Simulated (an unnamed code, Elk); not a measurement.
# NbN: eigenvalues along the path

```
Nb N
1.0
     0.06584    2.22742    2.22742
     2.22742    0.06584    2.22742
     2.22742    2.22742    0.06584
Nb N
1 1
Direct
  0.50000 0.50000 0.50000
  0.00000 0.00000 0.00000
```

Atom numbers follow the list: Nb1, N2.

The geometry is COD entry 1538667, unchecked; take it as a test cell. The listed cell was then made from it by scaling, straining or moving an atom.

These are results of DFT, PBE, all-electron APW+lo, Dirac cores, scalar-relativistic bands in Elk 11.2.3 with local patches, not measurements.

Numerical set-up: a Γ-centred 13×13×13 k mesh, Fermi–Dirac smearing of 0.0544 eV, R·Kmax = 8 on the mean sphere radius, lmax = 10, no spin polarisation; the unnamed code's LAPW agrees with Elk's plain run of this crystal in finding no gap (where the two part, Elk's levels and gaps are left out).

Path points, in fractions of the reciprocal vectors: Γ (0.000, 0.000, 0.000), T (0.500, 0.500, 0.500), H2 (0.243, 0.500, 0.757), H0 (-0.243, 0.243, 0.500), L (0.000, 0.000, 0.500), S0 (-0.371, 0.000, 0.371), S2 (0.000, 0.371, 0.629), F (0.000, 0.500, 0.500). Levels in eV from the Fermi level; bands 5 to 15, counted from the lowest band of the run. The gap is zero.

```
# k(1/Å) point b5 b6 b7 b8 b9 b10 b11 b12 b13 b14 b15
0.000 Γ -17.62 -3.46 -3.21 -3.21 -2.42 -1.81 -1.81 -0.07 -0.07 3.34 9.93
0.241 - -17.41 -4.56 -3.98 -3.98 -1.72 -1.46 -1.46 0.81 0.81 3.85 10.47
0.481 - -16.85 -6.16 -5.11 -5.11 -0.92 -0.79 -0.79 2.57 2.57 4.98 11.67
0.722 - -16.11 -7.62 -6.03 -6.03 -0.03 0.09 0.09 4.44 4.44 5.82 12.19
0.963 - -15.43 -8.70 -6.60 -6.60 0.94 0.94 1.07 5.49 5.98 5.98 12.32
1.204 T -15.15 -9.11 -6.79 -6.79 1.31 1.31 1.78 4.85 6.62 6.62 12.58
1.415 - -15.28 -8.89 -6.69 -6.68 0.92 1.25 1.72 5.23 6.47 6.69 12.34
1.626 - -15.59 -8.30 -6.46 -6.39 0.31 0.81 1.92 5.00 6.03 7.87 11.89
1.838 - -15.95 -7.54 -6.24 -6.05 -0.05 0.26 2.34 4.26 5.40 9.77 11.52
2.049 - -16.21 -6.88 -6.12 -5.89 -0.14 -0.02 2.72 3.66 4.84 11.40 11.62
2.261 H2 -16.27 -6.70 -6.10 -5.92 -0.13 0.01 2.79 3.51 4.71 11.65 12.15
2.454 - -16.27 -6.78 -6.07 -5.91 -0.93 0.87 2.65 3.71 4.77 11.25 11.73
2.648 - -16.28 -6.85 -6.00 -5.84 -1.55 1.68 2.30 4.07 4.72 10.82 11.23
2.842 - -16.28 -6.85 -6.00 -5.84 -1.55 1.68 2.30 4.07 4.72 10.82 11.23
3.036 - -16.27 -6.78 -6.07 -5.91 -0.93 0.87 2.65 3.71 4.77 11.25 11.73
3.229 H0 -16.27 -6.70 -6.10 -5.92 -0.13 0.01 2.79 3.51 4.71 11.65 12.15
3.429 - -16.13 -7.13 -6.16 -6.05 -0.10 0.28 2.47 3.88 5.10 11.42 12.09
3.629 - -15.84 -7.79 -6.43 -6.32 0.10 0.80 1.97 4.58 5.77 9.57 12.29
3.828 - -15.48 -8.46 -6.91 -6.58 0.62 1.37 1.62 5.27 6.42 7.75 12.66
4.028 - -15.16 -8.96 -7.24 -6.82 1.15 1.39 2.11 5.21 6.81 6.87 12.90
4.228 L -15.04 -9.15 -7.36 -6.93 1.05 1.89 2.34 4.65 6.84 7.02 12.55
4.437 - -15.25 -8.83 -7.21 -6.79 0.73 1.54 1.62 5.34 6.38 6.54 13.08
4.645 - -15.78 -7.97 -6.77 -6.36 0.03 0.48 0.71 5.22 5.34 6.03 12.87
4.854 - -16.44 -6.75 -6.06 -5.68 -0.76 -0.46 -0.23 3.71 3.77 5.73 12.66
5.063 - -17.04 -5.36 -5.12 -4.78 -1.54 -1.04 -1.03 2.09 2.11 4.75 11.63
5.272 - -17.47 -4.09 -3.98 -3.79 -2.12 -1.59 -1.48 0.63 0.64 3.77 10.42
5.480 Γ -17.62 -3.46 -3.21 -3.21 -2.42 -1.81 -1.81 -0.07 -0.07 3.34 9.93
5.735 - -17.40 -4.36 -4.35 -3.78 -2.13 -1.47 -1.28 0.46 1.24 3.99 10.66
5.989 - -16.82 -6.05 -5.68 -4.68 -1.61 -0.86 -0.06 1.28 3.56 5.45 12.30
6.244 - -16.15 -7.44 -6.58 -5.45 -0.86 -0.16 1.36 2.25 5.74 6.70 13.23
6.498 - -15.74 -8.10 -6.91 -5.91 0.07 0.61 1.83 3.10 6.95 7.86 12.69
6.753 - -15.84 -7.83 -6.64 -6.05 0.33 1.11 1.38 3.70 6.46 10.21 11.71
7.007 S0 -16.28 -6.86 -5.99 -5.82 -1.64 1.96 2.08 4.15 4.69 10.77 11.14
7.219 - -16.16 -7.11 -6.12 -6.01 -0.93 1.20 2.29 4.04 5.09 10.96 11.74
7.431 - -16.09 -7.24 -6.18 -6.10 -0.09 0.35 2.39 3.99 5.20 11.12 12.11
7.643 - -16.16 -7.11 -6.12 -6.01 -0.93 1.20 2.29 4.04 5.09 10.96 11.74
7.854 S2 -16.28 -6.86 -5.99 -5.82 -1.64 1.96 2.08 4.15 4.69 10.77 11.14
8.031 - -16.61 -6.05 -5.86 -5.09 -2.77 2.42 2.45 3.32 4.23 10.21 10.46
8.207 - -16.84 -5.77 -5.37 -4.39 -3.54 2.08 2.70 2.81 4.15 9.82 10.00
8.383 F -16.93 -5.73 -5.06 -4.08 -3.86 1.62 2.80 2.89 4.08 9.67 9.85
```

Wall-clock with 2 atoms in the input: unnamed code, 34 s, on one thread of Arm Neoverse N1 or Arm Neoverse V1 (where recorded). Time covers all that its run computed. Some hosts were shared, so the times are rough. The unnamed code was a development build.
